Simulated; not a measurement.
**RbClO4: properties at the relaxed cell**

An exercise on one series of results from a longer session: the logs are not shown, and one member is left open.

Computed with an electronic-structure code (DFT PBEsol, scalar-relativistic, plane waves, PAW, unless a step's input says otherwise).

## The structure to begin with

Symmetry: F-43m, No. 216, cubic system. The conventional cell has a = 7.646 Å, b = 7.646 Å, c = 7.646 Å, α = 90.00°, β = 90.00°, γ = 90.00°. Rb (site symmetry -43m) is surrounded by 12 O at 3.21 Å. Cl (site symmetry -43m) is surrounded by 4 O at 1.46 Å. O (site symmetry 3m) has 1 Cl at 1.46 Å in its first shell of neighbours.

As a file:

```cif
data_structure
_symmetry_space_group_name_H-M 'P 1'
_symmetry_Int_Tables_number 1
_cell_length_a 5.4063
_cell_length_b 5.4063
_cell_length_c 5.4063
_cell_angle_alpha 60.000
_cell_angle_beta 60.000
_cell_angle_gamma 60.000
_cell_volume 111.74
loop_
_atom_site_label
_atom_site_type_symbol
_atom_site_fract_x
_atom_site_fract_y
_atom_site_fract_z
_atom_site_occupancy
Rb1 Rb 0.50000 0.50000 0.50000 1
Cl1 Cl 0.00000 0.00000 0.00000 1
O1 O 0.11014 0.11014 0.11014 1
O2 O 0.66958 0.11014 0.11014 1
O3 O 0.11014 0.11014 0.66958 1
O4 O 0.11014 0.66958 0.11014 1
```

It is the result of an earlier relaxation at this level (volume 18.62 Å³/atom; gap on the mesh: 5.39 eV).

Set-up of the first run:

File input.yaml:

```yaml
crystal:
  lattice:
    - [0.0, 3.7842483456, 3.7842483456]
    - [3.7842483456, 0.0, 3.7842483456]
    - [3.7842483456, 3.7842483456, 0.0]
  atoms:
    - { symbol: Rb, position: [0.5, 0.5, 0.5] }
    - { symbol: Cl, position: [0.0, 0.0, 0.0] }
    - { symbol: O, position: [0.1101385019, 0.1101385019, 0.1101385019] }
    - { symbol: O, position: [0.6695844942, 0.1101385019, 0.1101385019] }
    - { symbol: O, position: [0.1101385019, 0.1101385019, 0.6695844942] }
    - { symbol: O, position: [0.1101385019, 0.6695844942, 0.1101385019] }
basis:
  ecutwfc: 420
kpoints:
  mp_grid: { grid: [6, 6, 6] }
hamiltonian:
  xc: pbesol
scf:
  occupations: { method: gaussian, width: 0.02 }
output:
  forces: true
  stress: true
  eigenvalues: true
relax:
  adjacent_minimum: "off"
  f_tol: 0.01
  max_steps: 30
```

Command:

```console
dft run input.yaml --threads 1 --pin off --max-ram 2560MiB --backend cpu --events-out ev --progress --plain --runs-dir out
```

Among the steps run: The cell scaled to 0.97 of its volume; Point at V/V0 = 1.03; The cell scaled to 0.94 of its volume; Point at V/V0 = 1.06.

One of the session's tables, all rows but one given; the rest of the session is left out.

It belongs to the step «Energy against volume». 

```
volume (Å³/atom)  energy above the lowest point (meV/atom)  pressure (GPa)  gap on the mesh (eV)
          17.505                                       3.1            0.99                  5.51
          18.064                                       0.7            0.42                  5.45
          18.623                                       0.0           -0.03                  5.39
          19.182                                         ?               ?                     ?
          19.740                                       2.6           -0.67                  5.29
```

Estimate the missing values for volume (Å³/atom) = 19.182.

Worked estimate for «energy above the lowest point (meV/atom)». A straight line through the neighbours (18.623, 0.0) and (19.740, 2.6) gives 0.0 + (2.6 − 0.0) × (19.182 − 18.623) / (19.740 − 18.623) = 1.3; a parabola fitted to 3 rows on both sides gives 0.6.

As computed: energy above the lowest point (meV/atom): 0.8; pressure (GPa): -0.39; gap on the mesh (eV): 5.34. In «energy above the lowest point (meV/atom)» the line misses by +0.5 and the parabola by -0.2.

Limits of these values: Warnings in the runs' records: stress scf threshold loose.

Wall-clock times with 6 atoms in the input, where recorded: PBEsol cell relaxation, 7.9 s; PBEsol relaxation (4 runs), 14 to 16 s each. They ran on one thread of Intel Xeon Platinum 8124M (Skylake/Cascade Lake). The times give a sense of scale, and aren't a controlled comparison. The hosts were shared, and the program was a development build.
